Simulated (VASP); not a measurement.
# GaAs: band structure with revTPSS

The system is GaAs.

```
As Ga
1.0
     3.99359    0.00000    0.00000
    -1.99680    3.45855    0.00000
     0.00000    0.00000    6.58611
As Ga
2 2
Direct
  0.66667 0.33333 0.87402
  0.33333 0.66667 0.37402
  0.66667 0.33333 0.49998
  0.33333 0.66667 0.99998
```

Measurements of this composition are mostly on another form, of space group No. 216.

- Program: VASP 6.6.1
- Task: band structure
- Functional: revTPSS
- Potentials or basis: VASP PAW PBE potentials, release 64 (As, Ga_d)
- Cutoff: 520 eV
- k mesh: 8 × 8 × 4
- Occupations: fermi-dirac, width 0.05 eV
- Spin: no spin polarisation
- Further INCAR settings: ALGO = Normal; EDIFF = 1e-06

| Property | Result |
| --- | --- |
| Pressure | 0.1 GPa |
| Largest force | 0.008 eV/Å |
| Band gap on the k mesh | 0.67 eV, direct |
| Band gap along the path | 0.67 eV, direct |

Forces in eV/Å, atoms in the order of the input:
```
As   0.000  0.000 -0.008
As   0.000  0.000 -0.008
Ga   0.000  0.000  0.008
Ga   0.000  0.000  0.008
```

Stress tensor (GPa, compression positive):
```
 0.19  0.00  0.00
 0.00  0.19  0.00
 0.00  0.00 -0.01
```

Levels at the corners of the path, in eV from the valence-band top:
| point | band 15 | band 16 | band 17 | band 18 | band 19 | band 20 | band 21 | band 22 |
| --- | --- | --- | --- | --- | --- | --- | --- | --- |
| Γ | -1.26 | -0.18 | 0.00 | 0.00 | 0.67 | 0.79 | 3.57 | 3.57 |
| M | -4.19 | -2.76 | -2.47 | -1.24 | 1.32 | 2.40 | 3.77 | 4.62 |
| M | -4.19 | -2.76 | -2.47 | -1.24 | 1.32 | 2.40 | 3.77 | 4.62 |
| K | -4.63 | -3.12 | -3.12 | -2.88 | 2.16 | 4.84 | 4.84 | 6.48 |
| K | -4.63 | -3.12 | -3.12 | -2.88 | 2.16 | 4.84 | 4.84 | 6.47 |
| Γ | -1.26 | -0.18 | 0.00 | 0.00 | 0.67 | 0.79 | 3.57 | 3.57 |
| Γ | -1.26 | -0.18 | 0.00 | 0.00 | 0.67 | 0.79 | 3.57 | 3.57 |
| A | -0.72 | -0.72 | -0.72 | -0.72 | 1.54 | 1.54 | 4.39 | 4.39 |
| A | -0.72 | -0.72 | -0.72 | -0.72 | 1.54 | 1.54 | 4.39 | 4.39 |
| L | -2.24 | -2.24 | -2.13 | -2.13 | 1.32 | 1.32 | 2.93 | 2.93 |
| L | -2.24 | -2.24 | -2.13 | -2.13 | 1.32 | 1.32 | 2.93 | 2.93 |
| H | -3.93 | -3.93 | -1.77 | -1.77 | 2.11 | 2.11 | 4.71 | 4.71 |
| H | -3.93 | -3.93 | -1.77 | -1.77 | 2.11 | 2.11 | 4.71 | 4.71 |
| A | -0.72 | -0.72 | -0.72 | -0.72 | 1.54 | 1.54 | 4.39 | 4.39 |
| L | -2.24 | -2.24 | -2.13 | -2.13 | 1.32 | 1.32 | 2.93 | 2.93 |
| M | -4.19 | -2.76 | -2.47 | -1.24 | 1.32 | 2.40 | 3.77 | 4.62 |
| K | -4.63 | -3.12 | -3.12 | -2.88 | 2.16 | 4.84 | 4.84 | 6.48 |
| H | -3.93 | -3.93 | -1.77 | -1.77 | 2.11 | 2.11 | 4.71 | 4.71 |

Wall time 15 min on 1 thread of AMD EPYC 7R13 Processor (Zen 3), with other jobs on the host, peak memory 0.22 GiB.

Caveat: the PAW data sets were made with another functional, which shifts forces and pressure a little.
